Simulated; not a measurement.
**ZrRh, one cell by several methods**

```
Zr Rh
1.0
     3.24666    0.00000    0.00000
     0.00000    3.24666    0.00000
     0.00000    0.00000    3.39385
Zr Rh
1 1
Direct
  0.50000 0.50000 0.50000
  0.00000 0.00000 0.00000
```

Atoms are numbered in the order listed.

The conventional cell has a = 3.247 Å, b = 3.247 Å, c = 3.394 Å, α = 90.00°, β = 90.00°, γ = 90.00°. Around Zr (atom 1) lie 8 Rh at 2.85 Å and 4 Zr at 3.25 Å. Around Rh (atom 2) lie 8 Zr at 2.85 Å and 4 Rh at 3.25 Å.

The cell is COD entry 1523579, as deposited and not checked against the literature; nothing was relaxed. The listed cell was then made from it by scaling, straining or moving an atom.

Spin polarisation is left out, and whether a magnetic state lies lower isn't shown here.

Levels of theory: DFT, PBE, PAW with the program's default frozen-core files, scalar-relativistic; DFT, PBE, all-electron LAPW, scalar-relativistic.

For PAW: a Γ-centred 11×11×11 k mesh, Fermi–Dirac smearing of 0.05 eV, cutoff 420 eV, no spin polarisation. LAPW targets a basis error of 1 meV/atom. The runs share mesh, smearing and spin set-up. Plane-wave (PAW) pressures include the program's estimate of the Pulay term.

Stress and pressure are positive in compression.

The change that made this cell: z strained by +3 % at fixed volume.

PAW results:

| quantity | PAW |
| --- | --- |
| pressure (GPa) | -0.11 |
| stress xx (GPa) | 0.45 |
| stress zz (GPa) | -1.22 |

Problem. What does LAPW (all electrons) give for the same quantities?

Solution. 
```
       quantity   LAPW
 pressure (GPa)  -0.11
stress xx (GPa)   0.44
stress zz (GPa)  -1.22
```

Timing: of two timed runs behind this (inputs of 2 atoms), the shorter took 7.3 s of wall time and the longer 41 s, on one thread of Arm Neoverse V1. Launch command: `dft run input.yaml --threads 1 --pin off --max-ram 2048MiB --backend cpu --events-out ev --progress --plain --runs-dir out`. The hosts were shared, and the program was a development build.
